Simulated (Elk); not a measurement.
## Bands of HgSe

```yaml
crystal:
  lattice:
    - [0.00000, 3.09633, 3.09633]
    - [3.09633, 0.00000, 3.09633]
    - [3.09633, 3.09633, 0.00000]
  atoms:
    - { symbol: Hg, position: [0.00000, 0.00000, 0.00000] }
    - { symbol: Se, position: [0.25000, 0.25000, 0.25000] }
```

Atoms are numbered in the order listed.

The cell is the one relaxed in the Materials Project (mp-820), not relaxed further here; entries there can be hypothetical.

Spin–orbit coupling is left out, though it moves levels of the heavy atoms by tenths of an eV or more.

All numbers below come from DFT, PBE, all-electron APW+lo, Dirac cores, scalar-relativistic bands (Elk 11.2.3 with local patches).

Settings: a Γ-centred 9×9×9 k mesh, Fermi–Dirac smearing of 0.0816 eV, R·Kmax = 8 on the mean sphere radius, lmax = 10, no spin polarisation; no run of a second program bears this one out, and levels, gaps and moments can depend on Elk's basis and start.

Points in fractions of the reciprocal vectors of this cell: Γ (0, 0, 0), X (-0.5, -0.5, 0), U (-0.375, -0.375, 0.25), K (-0.375, 0, 0.375), L (0, 0, 0.5), W (-0.5, -0.25, 0.25). The path joins them by straight lines in the order Γ–X–U–K–Γ–L–W–X; legs that retrace an earlier one aren't tabulated. Energies are in eV from the Fermi level.

Q: Is there a gap?

A: None at this level of theory (metallic, semimetallic, or a small gap that the functional closes).

Q: List the levels between -20 and 10 eV at the symmetry points.

A: 
Γ: -13.25, -7.02 (×3), -6.36 (×2), -1.17, -0.17 (×3), 5.40 (×3), 8.26
X: -12.70, -6.84, -6.57 (×2), -6.26, -6.03, -4.99, -2.24 (×2), 2.57, 2.97, 8.18, 9.43 (×2)
U: -12.71, -6.80, -6.65, -6.49, -6.31, -5.90, -5.12, -2.78, -1.86, 2.71, 4.33, 7.74, 7.98, 8.10
K: -12.71, -6.80, -6.65, -6.49, -6.31, -5.90, -5.12, -2.78, -1.86, 2.71, 4.33, 7.74, 7.98, 8.10
L: -12.84, -6.86 (×2), -6.32 (×2), -6.08, -5.31, -1.04 (×2), 0.94, 6.12 (×2), 6.71, 9.05
W: -12.70, -6.75, -6.67, -6.42, -6.41, -5.83, -5.16, -2.62, -2.37, 3.28, 5.02, 5.88, 7.37, 9.74

Timing: the Elk run behind this (2 atoms in its input) needed 94 s on one thread (processor not recorded).
